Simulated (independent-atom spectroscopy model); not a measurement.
# Ni₃Bi₂S₂: photoelectron survey

Material: Ni₃Bi₂S₂, density 8.549 g/cm³ (from a DFT-relaxed cell). Simulated without chemical shifts from Dirac-Slater cross sections, dipole angular factors and TPP-2M paths; analyser transmission is flat. The TPP-2M gap parameter is set to 0, which shortens the paths if the solid is an insulator. Listed are full shells bound by more than 14 eV, with kinetic energy above 150 eV and area above 1 % of the strongest (a doublet is listed only if both partners pass the cuts on binding and kinetic energy, and then whole if its stronger partner passes 1 %); Auger lines and the 2s levels of N, O and F are left out, and shallow levels are bands in real solids.

Conditions: photon energy 1486.7 eV, 54.7° between source and analyser.

```csv
binding energy (eV),assignment,relative intensity
23.8,Bi 5d5/2,13.8
26.9,Bi 5d3/2,9.7
66.2,Ni 3p3/2,16.6
68.0,Ni 3p1/2,8.6
92.6,Bi 5p3/2,10.7
110.8,Ni 3s,10.0
119.0,Bi 5p1/2,4.1
157.0,Bi 4f7/2,100.0
159.3,Bi 5s,4.1
162.3,Bi 4f5/2,78.3
162.5,S 2p3/2,8.0
163.6,S 2p1/2,4.1
230.9,S 2s,10.1
440.1,Bi 4d5/2,81.9
464.0,Bi 4d3/2,54.6
678.8,Bi 4p3/2,33.1
805.2,Bi 4p1/2,9.4
852.7,Ni 2p3/2,89.5
870.0,Ni 2p1/2,45.4
939.0,Bi 4s,7.7
1008.6,Ni 2s,27.2
```
